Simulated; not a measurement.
# K3HS2O8: Electric field gradients

The cell is a computed structure from the Materials Project (it need not be an observed phase), atoms as given.

Space group C2/c (No. 15); a = 15.0110, b = 5.7769, c = 9.9482 Å, β = 102.85°.

| site | Wyckoff | site symmetry | x | y | z |
| --- | --- | --- | --- | --- | --- |
| K1 | 4e | 2 | 0.5000 | 0.2529 | 0.2500 |
| K3 | 8f | 1 | 0.6925 | 0.7295 | 0.1523 |
| H | 4b | -1 | 0.5000 | 0.0000 | 0.5000 |
| S | 8f | 1 | 0.3841 | 0.2236 | 0.5370 |
| O13 | 8f | 1 | 0.3457 | 0.0222 | 0.5968 |
| O17 | 8f | 1 | 0.8730 | 0.9415 | 0.6085 |
| O21 | 8f | 1 | 0.4888 | 0.8205 | 0.0582 |
| O25 | 8f | 1 | 0.3474 | 0.7603 | 0.8860 |

One atom of each set is listed; the run and its k-mesh use a cell of 28 atoms with edges of 8.04, 8.04, 9.95 Å.

The numbers come from a DFT calculation (r2SCAN, plane waves and PAW, scalar-relativistic, 500 eV cutoff, Γ-centred 4×4×3 k-points, Fermi–Dirac smearing 0.02 eV).

V_zz is the principal component of the electric field gradient with the largest magnitude, η = (V_xx − V_yy)/V_zz and C_Q = eQV_zz/h.

K-39: I = 3/2, Q = 60.30 mb; ²H: I = 1, Q = 2.858 mb; S-33: I = 3/2, Q = -69.40 mb; ¹⁷O: I = 5/2, Q = -25.58 mb. Nuclear quadrupole moments: year-2017 set (Pyykkö).

```json
{"site": "K1", "atoms": "2", "first shell": "10 O at 2.75–3.14 Å", "V_zz (10²¹ V/m²)": "-1.65", "η": "0.32", "C_Q (MHz)": "-2.41"}
{"site": "K3", "atoms": "4", "first shell": "10 O at 2.88–3.42 Å; also 3 K at 3.69–3.81 Å", "V_zz (10²¹ V/m²)": "0.77", "η": "0.36", "C_Q (MHz)": "1.12"}
{"site": "H", "atoms": "2", "first shell": "2 O at 1.22 Å, angle 180°", "V_zz (10²¹ V/m²)": "-0.28", "η": "0.44", "C_Q (MHz)": "-0.019"}
{"site": "S", "atoms": "4", "first shell": "4 O at 1.47–1.56 Å", "V_zz (10²¹ V/m²)": "3.40", "η": "0.16", "C_Q (MHz)": "-5.70"}
{"site": "O13", "atoms": "4", "first shell": "1 S at 1.48 Å; also 4 K at 2.88–3.04 Å", "V_zz (10²¹ V/m²)": "13.58", "η": "0.05", "C_Q (MHz)": "-8.40"}
{"site": "O17", "atoms": "4", "first shell": "1 S at 1.47 Å; also 3 K at 2.75–3.05 Å", "V_zz (10²¹ V/m²)": "13.51", "η": "0.04", "C_Q (MHz)": "-8.36"}
{"site": "O21", "atoms": "4", "first shell": "1 H at 1.22 Å, 1 S at 1.56 Å, angle 108°; also 3 K at 3.04–3.14 Å", "V_zz (10²¹ V/m²)": "14.12", "η": "0.55", "C_Q (MHz)": "-8.73"}
{"site": "O25", "atoms": "4", "first shell": "1 S at 1.48 Å; also 4 K at 2.90–3.02 Å", "V_zz (10²¹ V/m²)": "13.65", "η": "0.04", "C_Q (MHz)": "-8.44"}
```

At O13, O17 and O25 V_zz points along its bond to S (within 1°) in each case. At O21 V_zz points along the longer of its two bonds, to S (within 10°).

The largest force is 0.5 eV/Å, so the atoms aren't at the calculated equilibrium and relaxing them would move these values.

The run behind this (28 atoms in its input) took 2.9 min of wall time on one thread of Arm Neoverse V2. Launch command: `dft run input.yaml --threads 1 --pin off --max-ram 2560MiB --backend cpu --events-out ev --progress --plain --runs-dir out`. The host was shared, so the time is rough. The program was a development build.
